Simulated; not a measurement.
# One structure type, 3 elements: SiBr4, GeBr4, SnBr4

Method: Kohn–Sham DFT, r2SCAN, plane waves and PAW, scalar-relativistic, 500 eV cutoff. The cells come from the Materials Project (computed, not necessarily observed phases), with the atoms as given. Spin–orbit coupling is left out. All compounds take space group P2_1/c with the same Wyckoff sites and nearly the same cell shape, and differ in the element M (Si, Ge, Sn). Sites are named by their Wyckoff letter. V_zz in 10²¹ V/m².

```
 M  compound  source                     cell edges (Å)  first shell of M on e  M on e: V_zz (η)
Si     SiBr4      MP  10.406, 6.823, 10.575; β = 102.9°         4 Br at 2.20 Å     -0.037 (0.77)
Ge     GeBr4      MP  10.426, 6.884, 10.626; β = 102.8°         4 Br at 2.28 Å      -0.16 (0.50)
Sn     SnBr4      MP  10.591, 7.134, 10.722; β = 102.4°         4 Br at 2.46 Å                 ?
```

Q: Estimate the values withheld for SnBr4.

A: Sn on e: -0.39 (0.93). Where η is near 1 the sign of V_zz means little.

Timing: 3 timed runs behind this (inputs of 20 atoms) took 3.1 to 3.2 min of wall time each, on one thread of Arm Neoverse V2 or Intel Xeon Platinum 8488C (Sapphire Rapids). The hosts were shared, so the times are rough. The program was a development build.
